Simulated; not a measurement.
This script for a check of forces and pressure against finite differences of TiAl (distorted cell) with the program's Python interface holds a mistake.

Script `tial.py`:
```python
"""Forces and pressure of TiAl against finite differences of the energy with displaced atoms."""

import dft as az
import numpy as np

SMEARING = "cold"
WIDTH_EV = 0.1
FUNCTIONAL = "PBE"
CUTOFF_EV = 540
KGRID = (7, 7, 5)
TOLERANCE = 1e-09

vectors0 = np.array([
    [2.8373, 0.0, 0.0],
    [0.0, 2.8373, 0.0],
    [0.0, 0.0, 4.0591],
])
sites = [
    ("Ti", (0.98737, 0.98785, 0.982)),
    ("Al", (0.53707, 0.52532, 0.48774)),
]


def make_crystal(cell):
    crystal = az.Crystal(lattice=az.Lattice.of(cell))
    for symbol, position in sites:
        crystal = crystal.atom(symbol, position)
    return crystal

def solve(crystal):
    return (
        crystal.calculation()
        .occupations(SMEARING, width=WIDTH_EV)  # the run then minimises F = E - TS
        .functional(FUNCTIONAL)
        .scf(nbands=100)
        .basis(CUTOFF_EV, xc_grid=2)  # a bare number is in eV
        .kpoints(*KGRID)  # sampling of the Brillouin zone
        .scf(tolerance=TOLERANCE)
        .forces()  # eV per angstrom
        .stress()  # GPa
        .run(threads=1)
    ).report


centre = solve(make_crystal(vectors0))
start = make_crystal(vectors0)
# central difference: F = -(E(+h) - E(-h)) / 2h
print(f"force on atom 1 along y: analytic {centre['forces_ev_ang'][1][1]:.4f} eV/A")
for h in (0.005, 0.02):
    shift = np.eye(3)[1] * h @ np.linalg.inv(vectors0)
    plus, minus = (solve(start.move(1, to=np.array(sites[1][1]) + sign * shift))["lagrangian_ev"] for sign in (1, -1))
    print(f"  step {h} A: numerical {-(plus - minus) / (2 * h):.4f} eV/A")
# P = -dF/dV; the difference feels the change of the plane-wave count with the cell
volume = abs(np.linalg.det(vectors0))
larger, smaller = (solve(make_crystal(vectors0 * (1 + sign * 0.005) ** (1 / 3)))["lagrangian_ev"] for sign in (1, -1))
numerical = -(larger - smaller) / (0.01 * volume) * 160.21766
print(f"pressure: analytic {np.trace(centre['stress_gpa']) / 3:.3f}, numerical {numerical:.3f} GPa")
```

```console
$ python tial.py
Traceback (most recent call last):
  File "tial.py", line 45, in <module>
    centre = solve(make_crystal(vectors0))
  File "tial.py", line 35, in solve
    .scf(nbands=100)
     ~~~^^^^^^^^^^^^
TypeError: ScfStep.scf() got an unexpected keyword argument 'nbands'
$ echo $?
1
```

Why does it end like this?

The fault: the step has no keyword nbands; its name for that setting is extra_bands, and without it the default holds. Mended:

```diff
--- before
+++ after
@@ -34,3 +34,2 @@
         .functional(FUNCTIONAL)
-        .scf(nbands=100)
         .basis(CUTOFF_EV, xc_grid=2)  # a bare number is in eV
```

After the fix:

```console
$ python tial.py
DeckWarning: output.stress: scf.convergence.dr2_threshold = 1e-9 eV is looser than the 2e-10 eV advised for a printed stress (1e-10 eV for each atom of the cell: 2). What an SCF threshold leaves in a stress goes as its square root, and in the free energy as [...]
force on atom 1 along y: analytic -0.4716 eV/A
  step 0.005 A: numerical -0.4716 eV/A
  step 0.02 A: numerical -0.4715 eV/A
pressure: analytic 0.079, numerical 0.082 GPa
```
(Warnings from the package without file and line, shortened.)

What to keep in mind:
- For a metal this k-point mesh is coarse: on a finer one energies can move by several to tens of meV an atom and pressures by half a GPa or more, differences at one mesh by less.
- Pressure is positive in compression.
- The cell is a database structure, distorted on purpose.
- The central difference errs as the square of the step, so the shorter step is the fairer test; what remains comes from the finite grid and the SCF threshold.
- Wall time of the script: 30 s on 1 thread of Arm Neoverse V2, on a shared host, peak memory 0.45 GiB.
